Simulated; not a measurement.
# KFeN: single point with PBE

KFeN:

```
CELL_PARAMETERS angstrom
1.54084 0.88960 5.51026
-1.54084 0.88960 5.51026
0.00000 -1.77921 5.51026
ATOMIC_POSITIONS crystal
Fe 0.53582 0.53582 0.53582
K 0.02897 0.02897 0.02897
N 0.22726 0.22726 0.22726
```

The cell comes from a database or a generator and needn't be the stable form of this composition.

```
Program             : unnamed code
Task                : single point
Functional          : PBE
Potentials or basis : built-in PAW
Cutoff              : 420 eV (not typed: the program's choice for these potentials)
k mesh              : 10 × 10 × 10
Occupations         : fermi-dirac, width 0.05 eV
Spin                : collinear spin, ferromagnetic start
Starting moments    : [3.0, 0.0, 0.0] μB
```

```json
{
  "Pressure": "-0.5 GPa",
  "Largest force": "0.075 eV/Å",
  "Band gap on the k mesh": "0.46 eV, indirect (least direct gap 0.88 eV)",
  "Net moment": "0.00 μB per cell",
  "Absolute moment": "0.00 μB per cell"
}
```

Forces in eV/Å, atoms in the order of the input:
```
Fe   0.000  0.000  0.075
K    0.000  0.000  0.000
N    0.000  0.000 -0.075
```

Stress tensor (GPa, compression positive):
```
-0.79  0.00  0.00
 0.00 -0.79  0.00
 0.00  0.00  0.07
```

Levels at points of the mesh, in eV from the valence-band top:
Spin up:
```csv
k point,band 11,band 12,band 13,band 14,band 15,band 16,band 17,band 18,band 19,band 20
"(0.00, 0.00, 0.00)",-5.20,-4.34,-1.81,-0.47,-0.47,1.53,3.84,3.85,3.85,5.92
"(0.00, 0.00, -0.50)",-3.94,-3.88,-0.92,-0.67,-0.50,0.70,1.27,1.50,3.34,5.78
"(0.00, -0.50, -0.50)",-4.05,-3.94,-1.08,-0.76,-0.53,0.77,1.32,2.48,3.50,6.06
"(-0.50, -0.50, -0.50)",-5.19,-4.91,-1.19,-0.45,-0.45,1.54,3.78,3.80,3.80,5.93
```
Spin down:
```
              k point  band 11  band 12  band 13  band 14  band 15  band 16  band 17  band 18  band 19  band 20
   (0.00, 0.00, 0.00)    -5.20    -4.34    -1.81    -0.47    -0.47     1.53     3.84     3.85     3.85     5.92
  (0.00, 0.00, -0.50)    -3.94    -3.88    -0.92    -0.67    -0.50     0.70     1.27     1.50     3.34     5.78
 (0.00, -0.50, -0.50)    -4.05    -3.94    -1.08    -0.76    -0.53     0.77     1.32     2.48     3.50     6.06
(-0.50, -0.50, -0.50)    -5.19    -4.91    -1.19    -0.45    -0.45     1.54     3.78     3.80     3.80     5.93
```

Wall time 20 s on 2 threads of Arm Neoverse V2 (shared host), peak memory 0.51 GiB.

Caveat: the starting moments collapsed, and a magnetic state may lie lower; the starting moments weren't kept. A k mesh can miss the band edges.
